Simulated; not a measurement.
Crystal: Ga.

```
Ga
1.0
    -1.38440    1.38440    2.31122
     1.38440   -1.38440    2.31122
     1.38440    1.38440   -2.31122
Ga
1
Direct
  0.00000 0.00000 0.00000
```

This isn't the form of Ga at room conditions, which is orthorhombic.

```yaml
Program: an electronic-structure code
Task: relaxation of cell and atoms
Functional: HF
Potentials_or_basis: built-in PAW
Cutoff: "420 eV (not typed: the program's choice for these potentials)"
k_mesh: 7 × 7 × 7
Occupations: fermi-dirac, width 0.05 eV
Spin: no spin polarisation
```

At the start: volume 17.72 Å³/atom.

Problem. How do energy, volume and symmetry change on relaxing?

Solution. It ends after 8 steps and the volume is 20.74 Å³/atom (+17.0 %); space group I4/mmm (No. 139, to 0.05 Å).

The path:
```tsv
step	energy change (eV)	largest force (eV/Å)	volume (Å³)
1	0.0000	0.0000	17.72
2	-0.0886	0.0000	19.64
3	-0.0951	0.0000	20.49
4	-0.0951	0.0000	20.82
5	-0.0953	0.0000	20.85
6	-0.1006	0.0000	20.85
7	-0.1010	0.0000	20.74
8	-0.1007	0.0000	20.74
```

Final structure:
```yaml
crystal:
  lattice:
    - [-1.47944, 1.47944, 2.36848]
    - [1.47944, -1.47944, 2.36848]
    - [1.47944, 1.47944, -2.36848]
  atoms:
    - { symbol: Ga, position: [0.00000, 0.00000, 0.00000] }
```

Caveat: the k mesh is coarse (spacing up to 0.46 Å⁻¹), so the values aren't converged, least of all with exact exchange; the volume moved by over 15 %; the plane-wave basis is chosen anew once the cell has moved, so the energies of steps on either side of that aren't comparable; the pressure holds a Pulay correction of +0.4 GPa for the finite cutoff; the PAW data sets come from PBE, with cores solved anew for the run's functional, which leaves a small shift of forces and pressure.

The HF cell relaxation behind this took 2.1 min of wall time on one NVIDIA H100 GPU, with 2 threads of AMD EPYC 7R13 (Zen 3). The host was shared with other jobs. The program was a development build.
